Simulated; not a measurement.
## Sensitivity of the gradients in Ba2Si with Bi replacing Ba to the input

Cell: a supercell of Ba2Si (space group Pnma) built from a computed structure from the Materials Project (it need not be an observed phase), with all atoms left at the host's positions.

Space group Cm (No. 8); a = 17.0585, b = 10.8503, c = 13.2683 Å, β = 130.00°.

| site | Wyckoff | site symmetry | x | y | z |
| --- | --- | --- | --- | --- | --- |
| Bi | 2a | m | 0.7208 | 0.0000 | 0.6707 |
| Ba2 | 2a | m | 0.2208 | 0.0000 | 0.6707 |
| Ba3 | 4b | 1 | 0.5292 | 0.2500 | 0.3293 |
| Ba5 | 2a | m | 0.0501 | 0.0000 | 0.8293 |
| Ba6 | 2a | m | 0.5501 | 0.0000 | 0.8293 |
| Ba7 | 4b | 1 | 0.1999 | 0.2500 | 0.1707 |
| Ba9 | 4b | 1 | 0.8434 | 0.7500 | 0.5825 |
| Ba11 | 2a | m | 0.9066 | 0.0000 | 0.4175 |
| Ba12 | 2a | m | 0.9066 | 0.5000 | 0.4175 |
| Ba13 | 4b | 1 | 0.2609 | 0.7500 | 0.9175 |
| Ba15 | 2a | m | 0.4891 | 0.0000 | 0.0825 |
| Ba16 | 2a | m | 0.4891 | 0.5000 | 0.0825 |
| Si17 | 4b | 1 | 0.0509 | 0.7500 | 0.6009 |
| Si19 | 2a | m | 0.6991 | 0.0000 | 0.3991 |
| Si20 | 2a | m | 0.6991 | 0.5000 | 0.3991 |
| Si21 | 4b | 1 | 0.4500 | 0.2500 | 0.8991 |
| Si23 | 2a | m | 0.8000 | 0.0000 | 0.1009 |
| Si24 | 2a | m | 0.3000 | 0.0000 | 0.1009 |

One atom of each set is listed; the run and its k-mesh use a cell of 24 atoms with edges of 11.52, 13.27, 10.11 Å.

Reference run. Level of theory: DFT, PBE, plane waves and PAW, scalar-relativistic, 420 eV cutoff, Γ-centred 2×2×2 k-points, Fermi–Dirac smearing 0.01 eV, cell charge +1.

Q: The input is changed as follows: `hamiltonian.pseudopotentials`: {kind: paw} → {kind: paw, source: dft}; `scf.mixing.preconditioner`: not typed → local_kerker. What happens to V_zz (10²¹ V/m²) and η?

A: 

```
site  V_zz reference  η reference  V_zz changed  η changed
  Bi           -9.88         0.32        -10.36       0.31
 Ba2            4.41         0.67          4.53       0.65
 Ba3            4.78         0.35          4.86       0.35
 Ba5            4.91         0.24          5.03       0.23
 Ba6            4.58         0.06          4.70       0.05
 Ba7            4.81         0.68          4.91       0.68
Ba11           -3.26         0.22         -3.24       0.22
Ba13           -6.66         0.96         -6.76       0.95
Si17            5.17         0.13          5.19       0.13
Si19            7.81         0.05          7.83       0.05
Si21            2.32         0.07          2.33       0.07
Si24            0.63         0.18          0.63       0.17
```

The largest change of V_zz is on Bi, from -9.88 to -10.36. In per cent, |V_zz| changes by +5 on Bi, 0 to +3 on Ba, 0 to +1 on Si (all sites that start above 0.5). The table leaves out 6 of the 18 sites, with |V_zz| up to 6.81; their tensors move by 0.10 at most along any direction. The statements above cover all sites. The cutoff that the program takes moves with it, from 420 to 500 eV. The changed run reads another set of PAW files, with 205 valence electrons a neutral cell instead of 197. SCF iterations: 10 and 11.

On the reference run: The defect repeats with the cell of 24 atoms, so it feels its images: sites between two images don't show the values beside a lone defect, and zeros or small values of η there can come from the images' arrangement. Ba and Si carry a gradient in the pure host already, so the values there aren't the defect's effect alone. A uniform background compensates the cell's charge. Spin–orbit coupling is left out, which by the program's warning shifts gradients at and beside heavy atoms such as Bi by some per cent, and by up to a factor of two. With a gap of 0.2 eV on this mesh, small gradients can still move by 0.1 × 10²¹ V/m² or more as the k-mesh gets denser. The neighbours have not yet relaxed around the defect (largest force 0.61 eV/Å), so a real crystal will differ.

Of two timed runs behind this (inputs of 24 atoms), the shorter took 3 min of wall time and the longer 3.2 min, on one thread of Intel Xeon at 2.5 GHz (Skylake/Cascade Lake). Launch command: `dft run input.yaml --threads 1 --pin off --max-ram 3072MiB --backend cpu --events-out ev --progress --plain --runs-dir out`. The machines were shared, so the times are rough. The program was a development build.
